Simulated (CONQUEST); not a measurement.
Here is a CONQUEST 1.3 calculation.

Conquest_input

```
IO.Title LuZn
IO.Coordinates coords.dat
IO.FractionalAtomicCoords T
IO.Iprint 2
IO.Iprint_init 1
General.NumberOfSpecies 2
General.PseudopotentialType hamann
General.DistanceUnits A
General.FunctionalType 3
General.DifferentFunctional T
AtomMove.TypeOfRun static
AtomMove.FullStress T
Grid.GridCutoff 80
DM.SolutionMethod diagon
Diag.MPMesh F
Diag.kT 0.00734986
minE.SCTolerance 1e-6
Diag.SmearingType 1
Diag.MPOrder 2
SC.MaxIters 100
minE.SelfConsistent F
General.LoadRho T
Diag.KspaceLines T
Diag.NumKptLines 6
Diag.NumKpts 10
IO.writeDOS T
%block ChemicalSpeciesLabel
1 174.970 Lu
2 65.390 Zn
%endblock
%block Diag.KpointLines
0.000000 0.000000 0.000000
0.000000 0.500000 0.000000
0.000000 0.500000 0.000000
0.500000 0.500000 0.000000
0.500000 0.500000 0.000000
0.000000 0.000000 0.000000
0.000000 0.000000 0.000000
0.500000 0.500000 0.500000
0.500000 0.500000 0.500000
0.000000 0.500000 0.000000
0.500000 0.500000 0.000000
0.500000 0.500000 0.500000
%endblock
```

File coords.dat:

```
    3.4910000000     0.0000000000     0.0000000000
    0.0000000000     3.4910000000     0.0000000000
    0.0000000000     0.0000000000     3.4910000000
2
  0.0000000000   0.0000000000   0.0000000000 1 T T T
  0.5000000000   0.5000000000   0.5000000000 2 T T T
```

Contents of Conquest_input (of the self-consistent run):

```
IO.Title LuZn
IO.Coordinates coords.dat
IO.FractionalAtomicCoords T
IO.Iprint 2
IO.Iprint_init 1
General.NumberOfSpecies 2
General.PseudopotentialType hamann
General.DistanceUnits A
General.FunctionalType 3
General.DifferentFunctional T
AtomMove.TypeOfRun static
AtomMove.FullStress T
Grid.GridCutoff 80
DM.SolutionMethod diagon
Diag.MPMesh T
Diag.GammaCentred T
Diag.MPMeshX 6
Diag.MPMeshY 6
Diag.MPMeshZ 6
Diag.kT 0.00734986
minE.SCTolerance 1e-6
Diag.SmearingType 1
Diag.MPOrder 2
SC.MaxIters 100
IO.AtomChargeOutput T
IO.DumpChargeDensity T
%block ChemicalSpeciesLabel
1 174.970 Lu
2 65.390 Zn
%endblock
```

Potentials or basis: PseudoDojo NC PBEsol, SZ, grid cutoff 80 Ha.

Launch:

```sh
$ Conquest   # self-consistent run
$ Conquest   # the run along the path, in the same folder
```

Question: Estimate the band gap along the path.

Answer: None (metal or under the smearing width).

Levels at the corners of the path, in eV from the Fermi level:
```csv
point,band 12,band 13,band 14,band 15,band 16,band 17,band 18,band 19,band 20
Γ,-9.36,-9.36,-9.36,-0.70,-0.70,4.74,4.74,4.74,6.79
X,-9.39,-9.33,-6.66,-5.35,-0.07,1.65,1.65,4.85,6.30
M,-9.45,-9.22,-6.25,-1.21,2.89,2.89,6.29,6.44,6.98
Γ,-9.36,-9.36,-9.36,-0.70,-0.70,4.74,4.74,4.74,6.79
R,-9.22,-9.22,-2.96,-2.68,-2.68,-2.68,6.63,6.63,8.10
X,-9.39,-9.33,-6.66,-5.35,-0.07,1.65,1.65,4.85,6.30
M,-9.45,-9.22,-6.25,-1.21,2.89,2.89,6.29,6.44,6.98
R,-9.22,-9.22,-2.96,-2.68,-2.68,-2.68,6.63,6.63,8.10
```

Caveat: the log labels positions in bohr as Å; the atomic basis is small; spin-orbit coupling is left out, which moves the levels of the heavy elements; the basis of atomic orbitals isn't converged, which shifts pressures, moduli and gaps.

Cost: the LDA band structure behind this took 5.8 s of wall time on one thread of AMD EPYC 7R43 (Zen 3). The command was `Conquest (self-consistent run, then this one in the same folder)`. The host was shared, so the time is rough.
